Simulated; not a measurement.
# ¹⁷O NMR of the central transition in WO3

Cell: a structure deposited in the COD, its atoms then relaxed with PBE in this cell.

Space group P2_1/c (No. 14); a = 5.2610, b = 5.1280, c = 7.6500 Å, β = 92.05°.

| site | Wyckoff | site symmetry | x | y | z |
| --- | --- | --- | --- | --- | --- |
| W | 4e | 1 | 0.2550 | 0.2630 | 0.2863 |
| O5 | 4e | 1 | 0.9584 | 0.0443 | 0.2083 |
| O9 | 4e | 1 | 0.4494 | 0.9542 | 0.2084 |
| O13 | 4e | 1 | 0.2519 | 0.3343 | 0.0077 |

One atom of each set is listed.

Level of theory: DFT, PBE, plane waves and PAW (field gradients read without the response of the frozen cores, which leaves them typically 4 to 6 % off), scalar-relativistic, 420 eV cutoff, Γ-centred 4×4×3 k-points, Fermi–Dirac smearing 0.02 eV.

¹⁷O has I = 5/2 and Q = -25.58 mb (Pyykkö 2018); at 18.8 T its Larmor frequency is ν₀ = 108.6 MHz. Only the quadrupole interaction is simulated: positions count from each site's isotropic chemical shift, and J coupling is left out, as are shift anisotropy and dipolar coupling, which fast spinning averages.

The O sites: O5 (4 atoms; 2 W at 1.83–2.00 Å, angle 156°); O9 (4 atoms; 2 W at 1.84–1.99 Å, angle 150°); O13 (4 atoms; 2 W at 1.77–2.16 Å, angle 154°).

Fitted components of the simulated spectrum:

```csv
component,|C_Q| (MHz),η
A,1.65,0.18
B,2.48,0.41
C,2.77,0.12
```

Problem. Which site most likely gives which component?

Solution. By the calculation, A is O13, B is O5, C is O9. At O13 V_zz points along the longer of its two bonds, to W (within 9°). At O5 V_zz points along the shorter of its two bonds, to W (within 9°).

At this cell the principal stresses reach 5 GPa in size with PBE, which can matter for small gradients. Without spin–orbit coupling the gradients at and beside W can be off by some per cent, at some sites by more.

Time and hardware: the run behind this (16 atoms in its input) took 55 s on one thread of AMD EPYC 9R14 (Zen 4), with a peak memory of 0.63 GiB. Command: `dft run input.yaml --threads 1 --pin off --max-ram 3072MiB --backend cpu --events-out ev --progress --plain --runs-dir out`. The host was shared, and the program was a development build.
